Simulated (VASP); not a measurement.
Runs of VASP 6.6.1 on CaNi2. The structure is cubic, space group Fd-3m (No. 227). Conventional cell: a = 7.125 Å, b = 7.125 Å, c = 7.125 Å, α = 90.00°, β = 90.00°, γ = 90.00°. Ni (site symmetry -3m) has 6 Ni at 2.52 Å as nearest neighbours. Around Ca (site symmetry -43m) lie 12 Ni at 2.95 Å and 4 Ca at 3.09 Å. The cell is a database's computed one.

```tsv
level	gap on the mesh (eV)	pressure (GPa)	moment (μB)	relaxed volume (Å³/atom)
PBE+D4	none	0.1	0.00	-
PBE+D3(BJ)	none	0.1	0.00	(b)
PBEsol+D3	none	0.0	0.00	14.13
PBE+rVV10	none	0.0	0.00	15.33
PBEsol+D3(BJ)	none	0.0	0.00	14.10
PBE+TS	none	0.0	0.00	13.67
PBE+D3	none	0.0	0.00	(a)
```

Alike in all rows: task relaxation of cell and atoms; potentials or basis VASP PAW PBE potentials, release 64 (Ni, Ca_sv); spin collinear, ferromagnetic start; cell relaxed; k mesh 7 × 7 × 7; cutoff (eV) 600; smearing fermi-dirac 0.05 eV.

Problem. Estimate the missing entries.

Solution. (a) 14.81; (b) 14.84.

Caveats: pairwise dispersion overbinds metals, which lowers pressure and volume; the PAW data sets were made with another functional, which shifts forces and pressure a little (some runs); the relaxation stopped at its first step, so nothing moved (some runs); atom-pairwise D2, TS and ULG terms overbind metals (some runs).

A gap of «none» marks a metal or a gap under the smearing width.

Cost: 7 timed runs behind this (inputs of 6 atoms) took 4 to 23 min of wall time each (median 9.4 min), on one MPI rank of Intel Xeon 6975P-C (Granite Rapids). Of these: PBE+D4 cell relaxation, 4 min; PBE+D3(BJ) cell relaxation, 5.1 min; PBEsol+D3 cell relaxation, 6.7 min; PBEsol+D3(BJ) cell relaxation, 11 min; PBE+D3 cell relaxation, 14 min. This isn't a like-for-like benchmark. The hosts were shared with other jobs, which can slow a run.
